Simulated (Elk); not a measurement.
**Where the states of Ca lie**

```yaml
crystal:
  lattice:
    - [1.95603, -3.43269, 0.00000]
    - [1.95603, 3.43269, 0.00000]
    - [0.00000, 0.00000, 6.48024]
  atoms:
    - { symbol: Ca, position: [0.83982, 0.16018, 0.25000] }
    - { symbol: Ca, position: [0.16018, 0.83982, 0.75000] }
```

Structure from Materials Project entry mp-1064227 (possibly hypothetical), not relaxed further.

Level of theory: DFT, PBE, all-electron APW+lo, Dirac cores, scalar-relativistic bands in Elk 11.2.3 with local patches.

Settings: a Γ-centred 9×9×5 k mesh, Fermi–Dirac smearing of 0.0816 eV, R·Kmax = 8 on the mean sphere radius, lmax = 10, no spin polarisation; local orbitals for empty d or f shells were added to the species files; no run of a second program bears this one out, and levels, gaps and moments can depend on Elk's basis and start.

States per eV and cell, averaged over 0.6 eV, from -4.4 to 5.9 eV, with energies (bin centres) from the Fermi level; empty bins are left out. The partial columns, the largest 4 alone, are parts inside the muffin-tin spheres by angular momentum, or the part between the spheres (interstitial), summed over atoms of an element.

| E (eV) | total | interstitial | Ca d | Ca s | Ca p |
| --- | --- | --- | --- | --- | --- |
| -4.2 | 0.02 | 0.02 | 0.00 | 0.00 | 0.00 |
| -3.6 | 0.28 | 0.24 | 0.00 | 0.03 | 0.00 |
| -3.0 | 0.52 | 0.46 | 0.00 | 0.05 | 0.01 |
| -2.4 | 0.70 | 0.62 | 0.01 | 0.06 | 0.02 |
| -1.9 | 0.98 | 0.84 | 0.03 | 0.07 | 0.03 |
| -1.3 | 1.41 | 1.18 | 0.10 | 0.09 | 0.05 |
| -0.7 | 1.67 | 1.34 | 0.20 | 0.07 | 0.05 |
| -0.1 | 2.17 | 1.67 | 0.37 | 0.04 | 0.09 |
| 0.5 | 3.99 | 2.77 | 1.07 | 0.02 | 0.13 |
| 1.0 | 2.62 | 1.58 | 0.97 | 0.01 | 0.05 |
| 1.6 | 4.87 | 2.59 | 2.18 | 0.02 | 0.08 |
| 2.2 | 4.04 | 1.75 | 2.24 | 0.01 | 0.03 |
| 2.8 | 3.49 | 1.23 | 2.23 | 0.01 | 0.02 |
| 3.3 | 5.29 | 1.50 | 3.75 | 0.02 | 0.02 |
| 3.9 | 7.21 | 1.69 | 5.44 | 0.04 | 0.04 |
| 4.5 | 2.50 | 0.75 | 1.64 | 0.08 | 0.03 |
| 5.1 | 2.76 | 1.20 | 1.25 | 0.24 | 0.06 |
| 5.7 | 2.32 | 1.10 | 0.97 | 0.14 | 0.10 |

Question: Which of the resolved shells contributes most within 0.3 eV of the Fermi level?

Answer: Ca d, with 21 % of all states there; Ca p follows with 4 %.

The Elk run behind this (2 atoms in its input) took 1.9 min (wall time) on one thread of Arm Neoverse V2. Launch command: `OMP_NUM_THREADS=1 elk`. The host was shared with other jobs, which can slow a run.
